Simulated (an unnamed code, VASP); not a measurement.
**Two plane-wave programs on TiS**

Contents of INCAR:

```
ALGO = Normal
EDIFF = 1E-6
ENCUT = 520
GGA = PE
ISIF = 2
ISMEAR = 0
ISPIN = 2
LASPH = T
LCHARG = F
LMAXMIX = 4
LORBIT = 11
LREAL = F
LWAVE = F
MAGMOM = 1 0
NBANDS = 20
NELM = 150
PREC = Accurate
SIGMA = 0.1
```

File KPOINTS:

```
k-points
0
Gamma
  6 6 6
```

File POSCAR:

```
TiS
1.0
    3.2671706700      0.0000000000      0.0000000000
   -1.6335853300      2.8294529900      0.0000000000
    0.0000000000      0.0000000000      3.2170620000
Ti S
1 1
Direct
    0.6666666900      0.3333333400      0.0000000000
    0.0000000000      0.0000000000      0.5000000000
```

Input for the unnamed code:

```yaml
crystal:
  lattice:
    - [3.26717067, 0.0, 0.0]
    - [-1.63358533, 2.82945299, 0.0]
    - [0.0, 0.0, 3.217062]
  atoms:
    - { symbol: Ti, position: [0.66666669, 0.33333334, 0.0], spin: 1.0 }
    - { symbol: S, position: [0.0, 0.0, 0.5] }
basis:
  ecutwfc: 420
kpoints:
  mp_grid: { grid: [6, 6, 6] }
hamiltonian:
  xc: pbe
scf:
  occupations: { method: gaussian, width: 0.1 }
  lower_state_search: "off"
output:
  forces: true
  stress: true
  eigenvalues: true
  populations: true
magnetization:
  spin_polarized: true
```

The cell comes from a database or a generator and needn't be the stable form of this composition.

Alike in both runs: task single point; functional PBE; k mesh 6 × 6 × 6; occupations gaussian, width 0.1 eV; collinear spin.

|  | VASP | unnamed code |
| --- | --- | --- |
| version | VASP 6.6.1 | unnamed code |
| potentials or method | VASP PAW PBE potentials, release 64 (Ti_sv, S) | scalar-relativistic, plane waves, PAW |
| plane-wave cutoff (eV) | 520 | 420 |
| valence electrons in the cell | 18 | 18 |

|  | VASP | unnamed code | unnamed code less VASP |
| --- | --- | --- | --- |
| gap on the k mesh at the Fermi level (eV) | none | none | - |
| pressure (GPa) | 0.1 | 0.1 | +0.02 |
| net moment per atom (μB) | 0.00 | 0.00 | 0.000 |

A gap of «none» marks a metal or a gap that the smearing closes. The unnamed code warned: «seeded_moment_not_kept».

Caveats: the k mesh is coarse (spacing up to 0.37 Å⁻¹), so the values aren't converged.
